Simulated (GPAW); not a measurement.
# CsI (Pm-3m) in GPAW: notebook, part 2 of 2

GPAW 26.7.0. The steps go on from the part before.

## 3. Band structure, r2SCAN, spin-orbit coupling, no magnetisation

Input file run.py:

```python
import numpy as np
from ase.dft.bandgap import bandgap
from ase.io import read, write
from ase.units import Bohr, GPa
from gpaw import GPAW, PW
from gpaw.elf import elf_from_dft_calculation
from gpaw.spinorbit import soc_eigenstates

atoms = read('POSCAR')

calc = GPAW(mode=PW(600),
            xc='MGGA_X_R2SCAN+MGGA_C_R2SCAN',
            kpts={'size': (5, 5, 5), 'gamma': True},
            occupations={'name': 'fermi-dirac', 'width': 0.05},
            nbands=16,
            convergence={'density': 1e-05, 'energy': 1e-05},
            maxiter=150,
            txt='gpaw.txt')
atoms.calc = calc
energy = atoms.get_potential_energy()
forces = atoms.get_forces()
stress = atoms.get_stress()
calc.write('gs.gpw')
write('result.traj', atoms)
print(f'Energy: {energy:.6f} eV')
print('Forces (eV/A):')
print(forces.round(4))
print('Stress (GPa):', (stress / GPa).round(3))
print('Fermi level:', round(calc.get_fermi_level(), 4), 'eV')
print(f'Gap: {bandgap(calc)[0]:.4f} eV, direct: {bandgap(calc, direct=True)[0]:.4f} eV')

# fields on the real-space grid
write('density.cube', atoms, data=calc.get_pseudo_density() * Bohr**3)
write('potential.cube', atoms, data=calc.get_electrostatic_potential())
write('elf.cube', atoms, data=elf_from_dft_calculation(calc).data)

path = atoms.cell.bandpath('GXMGRX,MR', npoints=80, eps=1e-4)
bs_calc = calc.fixed_density(kpts=path, symmetry='off', nbands=32,
                             convergence={'bands': 'CBM+6.0', 'eigenstates': 1e-6}, txt='bands.txt')
bs = bs_calc.band_structure()
bs.write('bs.json')
print(f'Gap on the path: {bandgap(bs_calc)[0]:.4f} eV')

soc = soc_eigenstates(bs_calc, theta=0, phi=0, ignore_xc_potential=True)
np.savetxt('soc_bands.dat', soc.eigenvalues(), fmt='%.4f')
mesh = soc_eigenstates('gs.gpw', theta=0, phi=0, ignore_xc_potential=True)
np.savetxt('soc_mesh.dat', mesh.eigenvalues(), fmt='%.4f')
print('Fermi level with spin-orbit coupling:', round(mesh.fermi_level, 4), 'eV')
```

Input file POSCAR:

```
CsI
1.0
    4.5667000000      0.0000000000      0.0000000000
    0.0000000000      4.5667000000      0.0000000000
    0.0000000000      0.0000000000      4.5667000000
Cs I
1 1
Direct
    0.0000000000      0.0000000000      0.0000000000
    0.5000000000      0.5000000000      0.5000000000
```

Potentials or basis: GPAW PAW data sets (gpaw-data 1.2.1), pw.

Launch:

```console
> OMP_NUM_THREADS=1 python run.py
```

gpaw.txt:

```text
__  _  _
 | _ |_)|_||  |
 |__||  | ||/\| - 26.7.0

Input parameters:
  mode=PW(ecut=600.0),
  convergence={'density': 1e-05, 'energy': 1e-05},
  kpts=MonkhorstPack(size=(5, 5, 5), gamma=True),
  maxiter=150,
  nbands=16,
  occupations=Occupations(name='fermi-dirac', width=0.05),
  xc=XC(name='MGGA_X_R2SCAN+MGGA_C_R2SCAN')

Diagonalizing LCAO Hamiltonian
Converting LCAO to pw mode
    .----------.
   /|          |
  / |          |
 *  |          |
 |  |   I      |
 |  |          |
 |  .----------.
 | /          /
 |/          /
 Cs---------*

Atoms  # Å, Bohr magnetons
|   | symbol |        x |        y |        z |    initial magnetic moments |
|---|--------|----------|----------|----------|-----------------------------|
| 0 |     Cs | 0.000000 | 0.000000 | 0.000000 | ( 0.0000,  0.0000,  0.0000) |
| 1 |      I | 2.283350 | 2.283350 | 2.283350 | ( 0.0000,  0.0000,  0.0000) |

Unit cell  # Å
| periodic |        x |        y |        z |  lengths |    angles |
|----------|----------|----------|----------|----------|-----------|
|      yes | 4.566700 | 0.000000 | 0.000000 | 4.566700 | 90.000000 |
|      yes | 0.000000 | 4.566700 | 0.000000 | 4.566700 | 90.000000 |
|      yes | 0.000000 | 0.000000 | 4.566700 | 4.566700 | 90.000000 |

Number of symmetries: 48
Symmetry operations  # r_c * U_cc + t_c -> r_c
|    | kind |            matrix            |
|----|------|------------------------------|
|  0 |  E   |  1, 0, 0,  0, 1, 0,  0, 0, 1 |
|  1 |  σ   |  1, 0, 0,  0, 1, 0,  0, 0,-1 |
|  2 |  σ   |  1, 0, 0,  0, 0, 1,  0, 1, 0 |
|  3 |  C4  |  1, 0, 0,  0, 0, 1,  0,-1, 0 |
|  4 |  C4  |  1, 0, 0,  0, 0,-1,  0, 1, 0 |
|  5 |  σ   |  1, 0, 0,  0, 0,-1,  0,-1, 0 |
|  6 |  σ   |  1, 0, 0,  0,-1, 0,  0, 0, 1 |
|  7 |  C2  |  1, 0, 0,  0,-1, 0,  0, 0,-1 |
|  8 |  σ   |  0, 1, 0,  1, 0, 0,  0, 0, 1 |
|  9 |  C2  |  0, 1, 0,  1, 0, 0,  0, 0,-1 |
| 10 |  C3  |  0, 1, 0,  0, 0, 1,  1, 0, 0 |
| 11 |  S6  |  0, 1, 0,  0, 0, 1, -1, 0, 0 |
| 12 |  S6  |  0, 1, 0,  0, 0,-1,  1, 0, 0 |
| 13 |  C3  |  0, 1, 0,  0, 0,-1, -1, 0, 0 |
| 14 |  C4  |  0, 1, 0, -1, 0, 0,  0, 0, 1 |
| 15 |  S4  |  0, 1, 0, -1, 0, 0,  0, 0,-1 |
| 16 |  C3  |  0, 0, 1,  1, 0, 0,  0, 1, 0 |
| 17 |  S6  |  0, 0, 1,  1, 0, 0,  0,-1, 0 |
| 18 |  σ   |  0, 0, 1,  0, 1, 0,  1, 0, 0 |
| 19 |  C4  |  0, 0, 1,  0, 1, 0, -1, 0, 0 |
| 20 |  C2  |  0, 0, 1,  0,-1, 0,  1, 0, 0 |
| 21 |  S4  |  0, 0, 1,  0,-1, 0, -1, 0, 0 |
| 22 |  S6  |  0, 0, 1, -1, 0, 0,  0, 1, 0 |
[... 106 lines left out ...]
      filter: 2.06  # [Å]
      core: 2.90  # [Å]
    projectors
    | kind |    occ | energy [eV] | rcut [Å] |
    |------|--------|-------------|----------|
    |   5s |  2.000 |     -17.382 |    1.164 |
    |   5p |  5.000 |      -7.088 |    1.164 |
    |    s |        |       9.829 |    1.164 |
    |    p |        |      20.123 |    1.164 |
    |    d |        |       0.000 |    1.164 |

    Using partial waves for I as LCAO basis

Reference energy: -405340.872152  # eV

eigensolver:
  PPCG
  Converge bands: occupied
  niter=2

density mixing:
  MSR1-Mixer
  Pratt-step length: 0.05
  Maximum mixing coefficient: 0.75
  Old densities: 10
  SVD Regularization: 0.005
  Good broyden scale: 1.0
  Trust region scale: 1.0
  Backstep threshold: 4.0
  History deletion threshold: 6.0
  Fourier metric: weight=20.0, sigma=0.015

occupation numbers:
  Fermi-Dirac:
    width: 0.0500  # eV

poisson solver:
  ecut: 4800.0  # eV

xc functional:
  name: MGGA_X_R2SCAN+MGGA_C_R2SCAN with 2 nearest neighbor stencil

convergence criteria:
- Maximum integral of absolute [dens]ity change: 1e-05 electrons / valence electron
- Maximum [total energy] change in last 3 cyles: 1e-05 eV / valence electron
- Maximum integral of absolute [eigenst]ate change: 4e-08 eV^2 / valence electron
maximum number of iterations: 150

SCF iterations
|iter     | |      energy | eigst |  dens |
|---------|-|-------------|-------|-------|
|iter:   1| |  -40.528154 | -0.85 |       |
|iter:   2| |  -37.010603 | -1.72 | -1.26 |
|iter:   3| |  -36.857687 | -2.07 | -1.27 |
|iter:   4| |  -36.857154 | -2.81 | -1.43 |
|iter:   5| |  -36.817316 | -2.82 | -1.47 |
|iter:   6| |  -36.815254 | -4.09 | -2.04 |
|iter:   7| |  -36.814572 | -4.38 | -2.24 |
|iter:   8| |  -36.814579 | -5.87 | -3.14 |
|iter:   9| |  -36.814581c| -6.52 | -3.62 |
|iter:  10| |  -36.814581c| -7.96c| -4.59 |
|iter:  11| |  -36.814581c| -8.32c| -5.20c|

Converged in 11 steps
Energy contributions relative to reference atoms: (reference = -405340.872152)

Energy contributions:
  Kinetic:         -11.429137
  Coulomb:          12.189295
  Zero:             -0.820845
  External:          0.000000
  Xc:              -36.753894
  Entropy:          -0.000000
  Spinorbit:         0.000000
  ----------------------------
  Free energy:     -36.814581
  Extrapolated:    -36.814581

dipole moment: (-25.585488, -25.585488, -25.585488)  # |e|*Ang

Fermi level: 3.631
Eigenvalues  # (at kpt = [0.000, 0.000, 0.000])
| band index |      eig [eV] | occ [0-2] |
|------------|---------------|-----------|
|          0 |       -18.638 |     2.000 |
|          1 |        -8.645 |     2.000 |
|          2 |        -5.004 |     2.000 |
|          3 |        -5.004 |     2.000 |
|          4 |        -5.004 |     2.000 |
|          5 |         2.200 |     2.000 |
[... 8 lines left out ...]
|         14 |        13.128 |     0.000 |
|         15 |        13.128 |     0.000 |

Gap: 4.662 eV
Transition (v -> c):
  (s=0, k=7, n=7, [0.40, 0.40, 0.00]) -> (s=0, k=0, n=8, [0.00, 0.00, 0.00])
Direct/indirect transitions are different
Direct gap: 4.705 eV
Transition at: (s=0, k=0, n=7, [0.00, 0.00, 0.00])

Forces  # eV/Ang
|        x |        y |        z |
|----------|----------|----------|
| -0.00000 | -0.00000 | -0.00000 |  # Cs   0
| -0.00000 | -0.00000 | -0.00000 |  # I    1

Stress tensor  # eV/Ang^3
|         x |         y |         z |
|-----------|-----------|-----------|
| -0.002629 |  0.000000 |  0.000000 |
|  0.000000 | -0.002629 |  0.000000 |
|  0.000000 |  0.000000 | -0.002629 |

# Writing to gs.gpw (mode='')
```

stdout:

```text
Energy: -36.814581 eV
Forces (eV/A):
[[-0. -0. -0.]
 [-0. -0. -0.]]
Stress (GPa): [-0.421 -0.421 -0.421  0.     0.     0.   ]
Fermi level: 3.6314 eV
Gap: 4.6623 eV, direct: 4.7054 eV
Gap on the path: 4.6179 eV
Fermi level with spin-orbit coupling: 4.7416 eV
```

bands.txt:

```text
Diagonalizing LCAO Hamiltonian
Converting LCAO to pw mode
convergence criteria:
- Maximum integral of absolute [eigenst]ate change: 1e-06 eV^2 / valence electron
maximum number of iterations: 150

SCF iterations
|iter     | |      energy | eigst |  dens |
|---------|-|-------------|-------|-------|
[... 86 lines left out ...]
         [0.5       , 0.5       , 0.13636364],
         [0.5       , 0.5       , 0.18181818],
         [0.5       , 0.5       , 0.22727273],
         [0.5       , 0.5       , 0.27272727],
         [0.5       , 0.5       , 0.31818182],
         [0.5       , 0.5       , 0.36363636],
         [0.5       , 0.5       , 0.40909091],
         [0.5       , 0.5       , 0.45454545],
         [0.5       , 0.5       , 0.5       ]])),
  maxiter=150,
  nbands=32,
  occupations=Occupations(name='fermi-dirac', width=0.05),
  symmetry=Symmetry(point_group=False, time_reversal=False),
  xc=XC(name='MGGA_X_R2SCAN+MGGA_C_R2SCAN')
```

What came out:

```yaml
Free_energy: -36.8146 eV
Pressure: 0.4 GPa
Band_gap_on_the_k_mesh: 4.33 eV, direct
Band_gap_along_the_path: 4.33 eV, direct
```

Levels at the corners of the path, in eV from the valence-band top:
```tsv
point	band 12	band 13	band 14	band 15	band 16	band 17	band 18	band 19	band 20	band 21
Γ	-1.13	0.00	0.00	0.00	0.00	4.33	4.33	4.33	4.33	4.33
X	-2.00	-0.73	-0.73	-0.18	-0.18	5.39	5.39	6.88	6.88	7.07
M	-1.59	-0.92	-0.92	-0.13	-0.13	4.48	4.48	5.24	5.24	6.38
Γ	-1.13	0.00	0.00	0.00	0.00	4.33	4.33	4.33	4.33	4.33
R	-2.17	-1.34	-1.34	-1.34	-1.34	7.18	7.18	7.64	7.64	7.64
X	-2.00	-0.73	-0.73	-0.18	-0.18	5.39	5.39	6.88	6.88	7.07
M	-1.59	-0.92	-0.92	-0.13	-0.13	4.48	4.48	5.24	5.24	6.38
R	-2.17	-1.34	-1.34	-1.34	-1.34	7.18	7.18	7.64	7.64	7.64
```

Caveat: spin-orbit coupling was added after a scalar SCF, so levels and gaps hold it while energy, forces, pressure and moments don't; this program's spin-orbit splittings come out too wide for heavy elements; the PAW data sets were made with another functional, which shifts forces and pressure a little. r2SCAN opens gaps a little over a GGA but as a rule still falls short of measured ones.
